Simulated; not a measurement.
# Te3As2 (Kalgoorlieite) (C2/m): relaxation of the atoms with PBE

Aim: the relaxation of the atoms of Te3As2 (Kalgoorlieite) with PBE.

Everything below comes from runs of the program. Logs are shortened: lines on timing, memory, paths and dates and some standing lists are left out, and cuts for length are marked.

## Step 1: The cell of the first run

It takes space group C2/m (No. 12, monoclinic). Conventional cell: a = 14.357 Å, b = 4.020 Å, c = 10.292 Å, α = 90.00°, β = 94.91°, γ = 90.00°. Te (site symmetry m) is surrounded by 3 As at 2.78 to 2.87 Å. Te (site symmetry m) has 3 As at 2.66 to 3.00 Å as nearest neighbours. Around Te (site symmetry m) lie 3 As at 2.77 to 3.02 Å. As (site symmetry m) is surrounded by 3 Te at 2.66 to 2.77 Å. As (site symmetry m) has 6 Te at 2.78 to 3.02 Å as nearest neighbours.

## Step 2: Relaxation of the atoms, PBE (strained by +4 %)

File input.yaml:

```yaml
crystal:
  lattice:
    - [7.17865, -2.00995, 0.0]
    - [7.17865, 2.00995, 0.0]
    - [-0.8811692412, 0.0, 10.254091042]
  atoms:
    - { symbol: Te, position: [0.6256, 0.6256, 0.9645] }
    - { symbol: Te, position: [0.3744, 0.3744, 0.0355] }
    - { symbol: Te, position: [0.2223, 0.2223, 0.661] }
    - { symbol: Te, position: [0.7777, 0.7777, 0.339] }
    - { symbol: Te, position: [0.9711, 0.9711, 0.7132] }
    - { symbol: Te, position: [0.0289, 0.0289, 0.2868] }
    - { symbol: As, position: [0.3867, 0.3867, 0.5594] }
    - { symbol: As, position: [0.6133, 0.6133, 0.4406] }
    - { symbol: As, position: [0.7974, 0.7974, 0.8592] }
    - { symbol: As, position: [0.2026, 0.2026, 0.1408] }
hamiltonian:
  xc: pbe
  pseudopotentials: { kind: paw }
kpoints:
  mp_grid: { grid: [5, 5, 3] }
scf:
  occupations: { method: fermi_dirac, width: 0.05 }
output:
  forces: true
  stress: true
  eigenvalues: true
relax:
  f_tol: 0.01
  max_steps: 40
```

Potentials or basis: built-in PAW.

On the command line:

```
$ dft run input.yaml --threads 4 --pin off --max-ram 11264MiB --backend cpu --events-out ev --progress --plain --runs-dir out
```

The log of the run:

```text
Warning: output.stress: scf.convergence.dr2_threshold = 1e-7 eV (the SCF's general default) is looser than the 1e-9 eV advised for a printed stress (1e-10 eV for each atom of the cell: 10). What an SCF threshold leaves in a stress goes as its square root, and in the free energy as the threshold itself, and one threshold admits the most on a small cell: of the crystals measured, under no hybrid functional and no lock of the moments, on runs that ended without the residual-converged pass, on stresses that held no estimate of that error, the worst erred by over 100 MPa in a component at 1e-7 eV an atom and by under 5 at 1e-10. Every solve of this run answers to scf.convergence.dr2_threshold, and the tensor of one is reported: a single SCF on the reported geometry and on this run's grids (its basis.xc_grid and basis.ecutrho_ratio typed), with scf.convergence.dr2_threshold at 1e-9 eV or tighter, prints it and tightens no other solve. Else set scf.convergence.dr2_threshold to 1e-9 eV or tighter. The threshold is an SCF's pass mark: one that does not reach it within its budget of iterations ends unconverged, or closes short of it on a stop that the run arms, and scf.convergence.dr2_threshold's page says what that costs each kind of run
Warning: RAYON_NUM_THREADS=4 ignored (pool sized by the plan → 4); use --threads N
Engine: dft, aarch64-unknown-linux-gnu
Pseudopotentials: kind: paw
Pseudopotential: Te, paw, valence charge 16, recommended cutoff 420 eV (normal), Te.paw
Pseudopotential: As, paw, valence charge 15, recommended cutoff 420 eV (normal), As.paw
Functional definition: PBE
  parameter kappa = 0.804
  parameter beta = 0.06672455060314922
  exchange = pbe_x(kappa = kappa, mu = beta*pi^2/3)
  correlation = pbe_c(beta = beta)
Crystal: 10 atoms, lattice volume = 295.907 Å³
Basis set: ecut = 420 eV, 5799 PW (Γ), exchange–correlation on 100×100×144 points (8 copies of the dense FFT grid, shifted against one another)
Bands: 94, of which v1, the nominal top of the filled ones, is band 78 counted from 1 (77 counted from 0)
Symmetry: 4 space group operations
Space group: C2/m (ITA 12), of the structure as read, at distance tolerance 6.7e-5 Å
k-points: 24 of 75
Non-local potential: Te, projectors of the file, l = 0: 2, l = 1: 2, l = 2: 2, l = 3: 2
Non-local potential: As, projectors of the file, l = 0: 2, l = 1: 2, l = 2: 3, l = 3: 1
PAW form: soft (Blöchl's): semilocal exchange-correlation on the pseudo side does not see the compensation charge
PAW one-centre angular grid: Te, 590 points (default); XC on 64 Gauss nodes
PAW one-centre angular grid: As, 590 points (default); XC on 64 Gauss nodes
Initial density: superposition of atomic densities (neutral atoms: chi_scale 0, normalization atom), corrected by the library's trained network
Initial wavefunctions: pseudopotential atomic-orbital guess
Functional: x = pbe(κ = 0.804, μ = 0.2195149727645171), c = pbe(β = 0.06672455060314922)
SCF iter   1: F=—  HF=-61304.366783 eV  |F-HF|=—  |Δ(HF+E_count)|=         —  Δρ=1.81e-3  dr2=2.71e-2  ethr=1.77e-3  ⟨swp⟩=6.4  Hψ=8622  notcnv=0  defer=29
preconditioner: auto → Resta (q_TF=auto, 2.452 Å⁻¹)  ε∞=4.5  [insulator: Δε(μ)=0.600 eV  Ē_g=8.599 eV  σ=0.050 eV  W_gap=0.99  n_scr=78 (ndim 8)  ℏωp=16.2 eV  f_vac=0.019  D(μ)=0.01/eV (n_scr^D=0)  ε∞_Penn≈4.5]
SCF iter   2: F=—  HF=-61304.361021 eV  |F-HF|=—  |Δ(HF+E_count)|=   5.76e-3  Δρ=9.12e-4  dr2=3.88e-3  ethr=1.74e-5  ⟨swp⟩=2.0  Hψ=3362  notcnv=0  defer=72
SCF iter   3: F=—  HF=-61304.361361 eV  |F-HF|=—  |Δ(HF+E_count)|=   3.40e-4  Δρ=5.16e-4  dr2=1.04e-3  ethr=2.49e-6  ⟨swp⟩=2.0  Hψ=2477  notcnv=0  defer=72
SCF iter   4: F=—  HF=-61304.361812 eV  |F-HF|=—  |Δ(HF+E_count)|=   4.51e-4  Δρ=1.28e-4  dr2=7.76e-5  ethr=6.69e-7  ⟨swp⟩=2.0  Hψ=2806  notcnv=0  defer=72
SCF iter   5: F=—  HF=-61304.361832 eV  |F-HF|=—  |Δ(HF+E_count)|=   2.06e-5  Δρ=5.26e-5  dr2=1.27e-5  ethr=4.98e-8  ⟨swp⟩=2.7  Hψ=3452  notcnv=0  defer=72
SCF iter   6: F=-61304.361840 eV  HF=-61304.361840 eV  |F-HF|=5.58e-7  |Δ(HF+E_count)|=   7.29e-6  Δρ=1.97e-5  dr2=1.69e-6  ethr=1.60e-9  ⟨swp⟩=11.6  Hψ=10700  notcnv=0
SCF 1 converged in 6 iterations: F = -61304.361840 eV  dr2 = 1.69e-6
relax step   1: F+E_penalty+E_count = -61304.36184007 eV  Δ(F+E_penalty+E_count) = +0.000e0 eV  max|allowed force component| = 2.066e-1 eV/Å  Δτ_max = 0.0000 Å  (6 SCF iters, dr2 threshold 2.50e-6 eV, accepted)
Initial density: handed on by an earlier stage of this run
Initial wavefunctions: those handed on with the density
iter 1 solved again at ethr=3.41e-5 eV; its pass at ethr=3.10e-3 eV (dr2=5.32e-2 eV) is discarded
SCF iter   1: F=—  HF=-61304.382180 eV  |F-HF|=—  |Δ(HF+E_count)|=         —  Δρ=5.39e-3  dr2=5.22e-2  ethr=3.41e-5  ⟨swp⟩=2.0  Hψ=8750  notcnv=0  defer=118
[... 49 lines left out ...]
SCF iter   5: F=-61304.397072 eV  HF=-61304.397072 eV  |F-HF|=3.30e-8  |Δ(HF+E_count)|=   1.40e-8  Δρ=2.52e-6  dr2=6.15e-8  ethr=6.41e-11  ⟨swp⟩=10.0  Hψ=8453  notcnv=0
SCF 7 converged in 5 iterations: F = -61304.397072 eV  dr2 = 6.15e-8
relax step   7: F+E_penalty+E_count = -61304.39707206 eV  Δ(F+E_penalty+E_count) = -5.210e-5 eV  max|allowed force component| = 5.710e-3 eV/Å  Δτ_max = 0.0068 Å  (5 SCF iters, accepted)
SCF converged after 5 iterations
Free energy (F): -61304.397072 eV
Harris-Foulkes:  -61304.397072 eV  (|F-HF|=3.30e-8)
Internal energy: -61304.396805 eV  (E = F + TS)
E sigma→0 (E₀):  -61304.396938 eV
Entropy (-TS):   -0.000267 eV (-0.027 meV/atom)
Fermi energy:    8.944336 eV
--- Per-component energies (eV) ---
  E_band       = -2597.499073
  E_kinetic    = 1486.285849
  E_local      = -15464.784289  (includes V_loc(G=0)·N_el)
  E_nonlocal   = -4545.528094
  E_hartree    = 9104.026478
  E_xc         = -1060.208103
  E_vxc        = -938.007472  (∫ρ·V_xc dr)
  E_paw        = -35309.526322  (= ΣΔE_a)
  E_vpaw       = -1343.517440  (= ΣTr[D̂ρ^β])
  E_aug_tail   = -0.001092  (compensation charges beyond the density's cutoff)
  E_ewald      = -15514.661232
  E_smearing   = -0.000267  (= −TS)
  E_closure    = -0.000000  (closes the sum)
  Σ components = -61304.397072   (vs F -61304.397072, Δ=0.00e0)
--- Forces (eV/Å), atoms counted from 1 ---
  atom   1  Te    -0.00243027     0.00000000     0.00386346
  atom   2  Te     0.00243027     0.00000000    -0.00386346
  atom   3  Te    -0.00229948     0.00000000     0.00329857
  atom   4  Te     0.00229948     0.00000000    -0.00329857
  atom   5  Te     0.00570957     0.00000000     0.00132182
  atom   6  Te    -0.00570957     0.00000000    -0.00132182
  atom   7  As     0.00219081     0.00000000    -0.00104118
  atom   8  As    -0.00219081     0.00000000     0.00104118
  atom   9  As     0.00286743     0.00000000    -0.00018079
  atom  10  As    -0.00286743     0.00000000     0.00018079
  max |Σ_I F_I| component: 8.67e-19 eV/Å
--- Stress (GPa, compression-positive) ---
        1.161641       0.000000      -0.164930
        0.000000       0.785173       0.000000
       -0.164930       0.000000      -0.255257
  P = ⅓ Tr σ = 0.5639 GPa (5.639 kbar)
--- Band table (eV; the first three rows and the last of 24) ---
  k-point 0: bands = ["-28.1384", "-28.1383", "-28.1349", "-28.1349", "-28.0505", "-28.0505", "-28.0503", "-28.0499", "-28.0325", "-28.0323", "-28.0255", "-28.0241", "-28.0139", "-28.0138", "-27.9978", "-27.9936", "-27.9905", "-27.9903", "-27.9883", "-27.9878", "-27.9875", "-27.9869", "-27.9852", "-27.9823", "-27.9814", "-27.9810", "-27.9116", "-27.9108", "-27.9088", "-27.9085", "-27.4286", "-27.4285", "-27.4260", "-27.4260", "-27.4061", "-27.4060", "-27.4005", "-27.4003", "-27.4001", "-27.3982", "-27.3898", "-27.3887", "-27.3885", "-27.3882", "-27.3878", "-27.3872", "-27.3808", "-27.3805", "-27.3710", "-27.3705", "-5.0049", "-4.1055", "-4.0320", "-2.8258", "-2.3301", "-2.2589", "-0.9591", "-0.4066", "-0.3233", "0.5404", "3.2062", "4.9808", "5.0006", "5.1285", "5.5431", "5.9636", "6.0572", "6.3973", "6.4094", "6.5728", "6.9570", "7.6186", "8.0052", "8.1250", "8.1373", "8.1572", "8.3355", "8.3747", "9.7880", "9.9795", "10.4127", "10.5262", "10.5312", "10.6699", "10.7301", "10.8401", "10.8686", "11.1348", "11.6423", "12.2274", "12.4294", "14.2856", "14.6063", "14.6871"]
  k-point 1: bands = ["-28.1384", "-28.1384", "-28.1349", "-28.1349", "-28.0505", "-28.0505", "-28.0503", "-28.0499", "-28.0325", "-28.0323", "-28.0255", "-28.0241", "-28.0139", "-28.0139", "-27.9978", "-27.9936", "-27.9905", "-27.9903", "-27.9883", "-27.9879", "-27.9873", "-27.9870", "-27.9852", "-27.9823", "-27.9814", "-27.9811", "-27.9117", "-27.9107", "-27.9088", "-27.9085", "-27.4286", "-27.4285", "-27.4260", "-27.4260", "-27.4061", "-27.4060", "-27.4005", "-27.4003", "-27.4001", "-27.3982", "-27.3899", "-27.3887", "-27.3885", "-27.3881", "-27.3878", "-27.3872", "-27.3808", "-27.3805", "-27.3710", "-27.3705", "-4.8895", "-4.5530", "-3.6513", "-2.7662", "-2.3421", "-2.1804", "-1.3856", "-0.6015", "0.1327", "0.5999", "3.4176", "4.0644", "4.9897", "5.5373", "5.6457", "5.9176", "6.1838", "6.2985", "6.3778", "7.0927", "7.2002", "7.3917", "7.6555", "7.8474", "8.1864", "8.4709", "8.5265", "8.6264", "9.2447", "9.9174", "9.9286", "10.2316", "10.3893", "10.6643", "10.9691", "11.0790", "11.2699", "11.3737", "11.6011", "11.9554", "12.8212", "13.6161", "14.6301", "14.7994"]
  k-point 2: bands = ["-28.1378", "-28.1378", "-28.1336", "-28.1336", "-28.0508", "-28.0508", "-28.0500", "-28.0498", "-28.0325", "-28.0323", "-28.0254", "-28.0243", "-28.0140", "-28.0139", "-27.9968", "-27.9931", "-27.9908", "-27.9904", "-27.9881", "-27.9878", "-27.9875", "-27.9871", "-27.9846", "-27.9819", "-27.9813", "-27.9810", "-27.9117", "-27.9109", "-27.9077", "-27.9074", "-27.4286", "-27.4285", "-27.4270", "-27.4270", "-27.4061", "-27.4060", "-27.4015", "-27.4014", "-27.3995", "-27.3982", "-27.3897", "-27.3889", "-27.3887", "-27.3879", "-27.3876", "-27.3871", "-27.3809", "-27.3807", "-27.3706", "-27.3702", "-4.6852", "-3.8388", "-3.7554", "-2.5416", "-2.2480", "-2.0456", "-1.3436", "-0.5581", "-0.4758", "0.3431", "3.5524", "4.3583", "4.5023", "4.6317", "5.0143", "5.1432", "5.2946", "5.6984", "5.8344", "6.6837", "7.1862", "7.2907", "7.4614", "7.6571", "7.9402", "8.1627", "8.3167", "8.5025", "9.6681", "10.1456", "10.2665", "10.4581", "10.6538", "10.9873", "11.0826", "11.2754", "11.4853", "11.8653", "12.1263", "12.3933", "13.8286", "13.9893", "14.3683", "14.6455"]
  k-point 23: bands = ["-28.1378", "-28.1378", "-28.1336", "-28.1336", "-28.0509", "-28.0508", "-28.0498", "-28.0496", "-28.0324", "-28.0322", "-28.0256", "-28.0245", "-28.0140", "-28.0140", "-27.9954", "-27.9943", "-27.9915", "-27.9900", "-27.9881", "-27.9879", "-27.9874", "-27.9867", "-27.9836", "-27.9829", "-27.9817", "-27.9808", "-27.9117", "-27.9109", "-27.9077", "-27.9074", "-27.4286", "-27.4285", "-27.4271", "-27.4269", "-27.4061", "-27.4060", "-27.4015", "-27.4014", "-27.3995", "-27.3982", "-27.3897", "-27.3890", "-27.3887", "-27.3883", "-27.3873", "-27.3869", "-27.3808", "-27.3808", "-27.3707", "-27.3701", "-4.4321", "-4.1426", "-3.5916", "-2.6387", "-2.4858", "-2.1595", "-1.5846", "-0.7459", "0.2461", "0.7025", "3.9982", "4.1693", "4.5377", "4.8502", "5.1611", "5.3875", "5.6021", "5.8122", "6.0154", "6.2230", "6.3453", "6.7327", "6.7871", "7.2721", "7.6275", "7.8423", "8.1883", "8.2833", "9.8274", "10.0770", "10.1954", "10.6597", "10.7049", "11.0749", "11.2743", "11.6059", "11.6708", "12.1149", "12.5491", "13.1111", "13.6294", "13.6962", "13.9730", "14.5060"]
--- Relaxed structure (7 steps of the walk, 6 accepted, 0 SCFs on fresh bases) ---
  F+E_penalty+E_count = -61304.39707206 eV   max|allowed force component| = 5.710e-3 eV/Å
  atoms:
    - { symbol: Te, position: [0.6260906041481838, 0.6260906041481838, 0.9742040925478097] }
    - { symbol: Te, position: [0.37390939585181604, 0.37390939585181604, 0.025795907452190285] }
    - { symbol: Te, position: [0.21527691961056383, 0.21527691961056383, 0.6616462078321504] }
    - { symbol: Te, position: [0.7847230803894361, 0.7847230803894361, 0.33835379216784967] }
    - { symbol: Te, position: [0.9650676672194496, 0.9650676672194496, 0.7102177562655707] }
    - { symbol: Te, position: [0.03493233278055036, 0.03493233278055036, 0.28978224373442935] }
    - { symbol: As, position: [0.3800897673017435, 0.3800897673017435, 0.5588868686262332] }
    - { symbol: As, position: [0.6199102326982563, 0.6199102326982563, 0.44111313137376684] }
    - { symbol: As, position: [0.7944889035614968, 0.7944889035614968, 0.8569491947217538] }
    - { symbol: As, position: [0.2055110964385033, 0.2055110964385033, 0.14305080527824612] }
```

Run time: 69 s. Hardware: 4 threads of Arm Neoverse V2, shared host; peak memory 1.2 GiB.

Results:

- Free energy: -61304.3971 eV
- Energy gained by relaxing: 3.5 meV/atom
- Ionic steps: 6
- Pressure after relaxing: 0.6 GPa
- Largest force after relaxing: 0.006 eV/Å
- Band gap on the k mesh: 0.62 eV, direct

Forces on the atoms (eV/Å):
```
Te  -0.002  0.000  0.004
Te   0.002  0.000 -0.004
Te  -0.002  0.000  0.003
Te   0.002  0.000 -0.003
Te   0.006  0.000  0.001
Te  -0.006  0.000 -0.001
As   0.002  0.000 -0.001
As  -0.002  0.000  0.001
As   0.003  0.000  0.000
As  -0.003  0.000  0.000
```

Stress tensor (GPa, compression positive):
```
 1.16  0.00 -0.16
 0.00  0.79  0.00
-0.16  0.00 -0.26
```

Step by step:
```csv
step,energy change (eV),largest force (eV/Å)
1,0.0000,0.2173
2,-0.0182,0.1756
3,-0.0336,0.0460
4,-0.0347,0.0272
5,-0.0352,0.0115
6,-0.0352,0.0059
```

Final structure:
```
CELL_PARAMETERS angstrom
7.17865 -2.00995 0.00000
7.17865 2.00995 0.00000
-0.88117 0.00000 10.25409
ATOMIC_POSITIONS crystal
Te 0.62609 0.62609 0.97420
Te 0.37391 0.37391 0.02580
Te 0.21528 0.21528 0.66165
Te 0.78472 0.78472 0.33835
Te 0.96507 0.96507 0.71022
Te 0.03493 0.03493 0.28978
As 0.38009 0.38009 0.55889
As 0.61991 0.61991 0.44111
As 0.79449 0.79449 0.85695
As 0.20551 0.20551 0.14305
```

Caveat: odd divisions of the mesh miss points on the zone boundary, where band edges often lie, so the gap on the mesh can be too wide; spin-orbit coupling is left out, which moves the levels of the heavy elements; the thresholds are loose for stress.
